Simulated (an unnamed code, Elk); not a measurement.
# Deforming Si

```yaml
crystal:
  lattice:
    - [0.00000, 2.71547, 2.71547]
    - [2.71547, 0.00000, 2.71547]
    - [2.71547, 2.71547, 0.00000]
  atoms:
    - { symbol: Si, position: [0.50000, 0.50000, 0.50000] }
    - { symbol: Si, position: [0.75000, 0.75000, 0.75000] }
```

Atom numbers follow the list: Si1, Si2.

Structure: COD 9011998, as refined from experiment and not relaxed.

All numbers below come from DFT, PBE, all-electron APW+lo, Dirac cores, scalar-relativistic bands (Elk 11.2.3 with local patches).

The runs use a Γ-centred 9×9×9 k mesh, Fermi–Dirac smearing of 0.0272 eV, R·Kmax = 8 on the mean sphere radius, lmax = 10, no spin polarisation; local orbitals for empty d or f shells were added to the species files; the unnamed code's LAPW agrees with Elk's plain run of this crystal within 0.15 eV in the gap (where the two part, Elk's levels and gaps are left out).

Semilocal functionals give too small gaps.

x, y and z are the Cartesian axes of the cell as listed; fractional coordinates follow a strain, and an engineering shear is twice the off-diagonal strain component.

Vzz stands for the principal value of largest size of the field-gradient tensor, whatever its axis.

Problem. One change gave: Vzz in 10²¹ V/m²: Si1 0 → 1.19 (η = 0.00); gap on the k mesh 0.59 → 0.49 eV. Which change was it?
A. equal xy, yz and zx engineering shear strains of -3 %
B. equal xy, yz and zx engineering shear strains of -2 %
C. atom 2 (Si) moved by (0.0700, 0.0000, 0.0000) Å
D. equal xy, yz and zx engineering shear strains of +2 %
E. z strained by +1 % at fixed volume
F. equal xy, yz and zx engineering shear strains of +3 %
G. equal xy, yz and zx engineering shear strains of -1 %

Solution. F. For atom 2 (Si) moved by (0.0700, 0.0000, 0.0000) Å: Vzz in 10²¹ V/m²: Si1 0 → -0.68 (η = 0.86); gap on the k mesh 0.59 → 0.18 eV. For equal xy, yz and zx engineering shear strains of -3 %: Vzz in 10²¹ V/m²: Si1 0 → -1.25 (η = 0.00); gap on the k mesh 0.59 → 0.48 eV. For equal xy, yz and zx engineering shear strains of -1 %: Vzz in 10²¹ V/m²: Si1 0 → -0.41 (η = 0.00); gap on the k mesh 0.59 → 0.56 eV. For equal xy, yz and zx engineering shear strains of +2 %: Vzz in 10²¹ V/m²: Si1 0 → 0.80 (η = 0.00); gap on the k mesh 0.59 → 0.53 eV. For equal xy, yz and zx engineering shear strains of -2 %: Vzz in 10²¹ V/m²: Si1 0 → -0.83 (η = 0.00); gap on the k mesh 0.59 → 0.52 eV. For z strained by +1 % at fixed volume: Vzz in 10²¹ V/m²: Si1 0 → 0 (under 0.004); gap on the k mesh 0.59 → 0.51 eV.

Wall time of the runs with 2 atoms in the input: unnamed code, 7 s on one thread (processor not recorded). Time covers all that its run computed. Some hosts were shared with other jobs. The unnamed code was a development build.
